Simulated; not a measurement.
**Replacing H by Hg in Ba2H**

```yaml
crystal:
  lattice:
    - [0.00000, 3.92968, 0.00000]
    - [3.92968, 0.00000, 0.00000]
    - [1.96484, 1.96484, -7.10618]
  atoms:
    - { symbol: Ba, position: [0.37000, 0.37000, 0.26000] }
    - { symbol: Ba, position: [0.63000, 0.63000, 0.74000] }
    - { symbol: H, position: [0.00000, 0.00000, 0.00000] }
```

Computed with plane-wave PAW DFT: r2SCAN, 500 eV cutoff, 7×7×7 Γ-centred mesh, methfessel-paxton occupations of width 0.091 eV. Spin: none. Single points at fixed atoms.

Now every H is replaced by Hg on the same fractional sites, and the cell goes from 36.58 to 44.52 Å³ an atom (a = 4.196 Å, b = 4.196 Å, c = 8.147 Å, α = 75.08°, β = 75.08°, γ = 90.00°; 8×8×8 Γ-centred mesh, fermi-dirac occupations of width 0.113 eV).

**Question.** What changes?

**Answer.** The runs give:

| quantity | Ba2H | Ba2Hg |
| --- | --- | --- |
| pressure (GPa) | -0.2 | 0.3 |
| formation energy (eV/atom) | 0.041 | -0.435 |

Mean Bader charges in e: H -0.86 becomes Hg -1.60; Ba +0.43 → +0.80. Hg is less electronegative than H (Pauling 2.00 against 2.20); its site ends 0.75 e more negative, though valence and size count here beside electronegativity; the Ba atoms balance it. Neither shows a clear gap on its mesh. At these unrelaxed cells the formation energy of Ba2Hg is the lower, by 0.48 eV an atom.

Origins: Ba2H, a known structure type with other elements put in, at an estimated volume; Ba2Hg, a database entry at a slightly scaled volume. An invented cell need not be a known compound.

Caveats: atoms and cells are not relaxed; pressure is positive in compression; a dash marks a value that doesn't apply or isn't given.

Of two timed runs behind this (inputs of 3 atoms), the shorter needed 22 s of wall time and the longer 54 s, on one thread (processor not recorded). The program was a development build.
